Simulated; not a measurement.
MnRh: strain energy, fitted

MnRh, Pm-3m, a = 2.988 Å. The structure is a COD entry; whether it is the stable form wasn't checked. The program: PBEsol, PAW, 420 eV, Γ-centred 18×18×18 mesh on 2 atoms, Gaussian smearing 0.10 eV; collinear spin, largest moment 3.4 μB. Series: strain along c alone, the other axes held, atoms fixed by symmetry; x is the strain in per cent. y is the free energy over the unstrained cell, V0 = 13.334 Å³/atom.

```
x (%) y (meV/atom)
 -6.0         50.02
 -4.0         21.16
 -2.0          5.06
  0.0          0.00
  2.0          4.77
  4.0             ?
  6.0         38.83
```

**Question.** Fit y = c2 x² + c3 x³ to the other rows, turn c2 into a modulus, and predict the missing energy.

**Answer.** Least squares on the rows shown. y = 1.2327 x² − 0.025748 x³. In eV per unit strain² c2 is 12.33; this is C33 with relaxed ions (E = ½ C33 V0 ε²): 2 × 12.33 × 160.2 / (13.334) = 296 GPa. At x = 4.0 the fit asked for gives 18.08 meV/atom. The run gave 18.10 meV/atom, so the fit is 0.02 meV/atom too low, within the rms miss on the fitted rows (0.11 meV/atom).

Only parallel moments were tried here. The moments are parallel here; the real alloy orders antiferromagnetically, with another cell and stiffness.

Timing: 7 of the runs behind this (PBEsol single point; inputs of 2 atoms) needed 26 to 57 s of wall time each (median 52 s), on one thread of Arm Neoverse V1 or Arm Neoverse V2. Launch command: `dft run input.yaml --threads 1 --pin off --max-ram 2560MiB --backend cpu --events-out ev --progress --plain --runs-dir out`. The hosts were shared with other jobs. The program was a development build.
